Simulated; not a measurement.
Space group Pm-3m (No. 221). a = 3.919 Å, b = 3.919 Å, c = 3.919 Å, α = 90.00°, β = 90.00°, γ = 90.00°
| atom | site | symmetry | x | y | z |
| --- | --- | --- | --- | --- | --- |
| V | 1a | m-3m | 0.0000 | 0.0000 | 0.0000 |
| Pt | 3c | 4/mm.m | 0.0000 | 0.5000 | 0.5000 |

Equation of state of this VPt₃ structure (not necessarily the ground state), with shape and atoms relaxed at each volume where symmetry leaves them free. It has no gap at any of these volumes. Method: DFT PBE, scalar-relativistic, plane waves, PAW.

Plane waves to 420 eV, a k mesh through Γ of 12×12×12 on the computed 4-atom cell and Gaussian smearing (0.10 eV); collinear spin.

| V (Å³/atom) | E − E(largest V) (meV/atom) | P (GPa) |
| --- | --- | --- |
| 13.242 | 118.32 | 42.55 |
| 13.694 | 18.44 | 28.85 |
| 14.145 | -46.20 | 17.44 |
| 14.597 | -81.44 | 7.94 |
| 15.048 | -92.18 | 0.03 |
| 15.500 | -82.57 | -6.52 |
| 15.951 | -56.21 | -11.92 |
| 16.553 | 0.00 | -17.68 |

Problem. Fit a third-order Birch–Murnaghan equation to E(V).

Solution. V0 = 15.05 Å³/atom, B0 = 239 GPa, B0' = 5.2.

Spin-orbit coupling is left out, which matters for the bands of heavy elements.

Cost: 8 runs of about 3.1 core-minutes in all, on Intel Xeon 6975P-C (Granite Rapids) (shared hosts).